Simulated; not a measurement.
**Structure optimisation: arsenic, grey arsenic (A7)**

These are results of DFT, LDA (PW92), plane waves (420 eV) with PAW, scalar-relativistic, not measurements. The PAW files were generated under PBE, with cores re-solved for the functional.

k-point mesh 10×10×10, Fermi-Dirac smearing 0.1 eV, no spin polarisation. Cell and atoms relax.

Starting structure:

```yaml
crystal:
  lattice:
    - [1.88080, 1.08588, 3.51406]
    - [-1.88080, 1.08588, 3.51406]
    - [0.00000, -2.17176, 3.51406]
  atoms:
    - { symbol: As, position: [0.77400, 0.77400, 0.77400] }
    - { symbol: As, position: [0.22600, 0.22600, 0.22600] }
```

Question: The pressure at the start is -1.3 GPa. By how much does the volume change?

Answer: From 21.53 to 20.37 Å³ per atom, -5.4 %. The final cell has a = 3.760 Å, c = 9.983 Å (c/a = 2.655).

Question: How much energy does the relaxation gain?

Answer: 13.2 meV per atom.

Path of the relaxation (the plane waves are chosen anew near the end, which can shift the energy a little):

```json
{"step": "0", "E − E(final) (meV/atom)": "13.18", "V (Å³/atom)": "21.530", "P (GPa)": "-1.35", "max force (eV/Å)": "0.265"}
{"step": "1", "E − E(final) (meV/atom)": "9.79", "V (Å³/atom)": "19.779", "P (GPa)": "1.96", "max force (eV/Å)": "0.199"}
{"step": "2", "E − E(final) (meV/atom)": "0.88", "V (Å³/atom)": "20.493", "P (GPa)": "-0.11", "max force (eV/Å)": "0.052"}
{"step": "3", "E − E(final) (meV/atom)": "-0.13", "V (Å³/atom)": "20.436", "P (GPa)": "-0.09", "max force (eV/Å)": "0.007"}
{"step": "4", "E − E(final) (meV/atom)": "-0.20", "V (Å³/atom)": "20.371", "P (GPa)": "0.02", "max force (eV/Å)": "0.005"}
{"step": "5", "E − E(final) (meV/atom)": "0.00", "V (Å³/atom)": "20.371", "P (GPa)": "0.02", "max force (eV/Å)": "0.005"}
```

Timing: a run of the calculation behind this (2 atoms in its input) took 3 s (wall time) on 4 threads (processor not recorded). The program was a development build.
